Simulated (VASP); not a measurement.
**SnS: single point with PBE**

SnS:

```
CELL_PARAMETERS angstrom
0.00000 2.90000 2.90000
2.90000 0.00000 2.90000
2.90000 2.90000 0.00000
ATOMIC_POSITIONS crystal
Sn 0.50000 0.50000 0.50000
S 0.00000 0.00000 0.00000
```

Measurements of this composition are mostly on another form, of space group No. 62.

```json
{"Program": "VASP 6.6.1", "Task": "single point", "Functional": "PBE", "Potentials or basis": "VASP PAW PBE potentials, release 64 (Sn_d, S)", "Cutoff": "520 eV", "k mesh": "8 × 8 × 8", "Occupations": "gaussian, width 0.02 eV", "Spin": "no spin polarisation"}
```

The pressure is 1.2 GPa. The band gap on the k mesh is 0.63 eV, direct.

Levels at points of the mesh, in eV from the valence-band top:
| k point | band 7 | band 8 | band 9 | band 10 | band 11 | band 12 | band 13 | band 14 |
| --- | --- | --- | --- | --- | --- | --- | --- | --- |
| (0.00, 0.00, 0.00) | -4.83 | -2.61 | -2.61 | -2.61 | 4.81 | 4.81 | 4.81 | 5.95 |
| (0.50, 0.00, 0.00) | -8.28 | -2.40 | -2.40 | 0.00 | 0.63 | 1.44 | 1.44 | 8.31 |
| (0.50, 0.50, 0.00) | -5.87 | -5.86 | -4.00 | -4.00 | 3.01 | 5.44 | 5.44 | 5.51 |

It took 8.5 s on 1 thread of Intel(R) Xeon(R) 6975P-C (Granite Rapids) (shared host), peak memory 0.17 GiB.

Caveat: spin-orbit coupling is left out, which moves the levels of the heavy elements. A k mesh can miss the band edges.
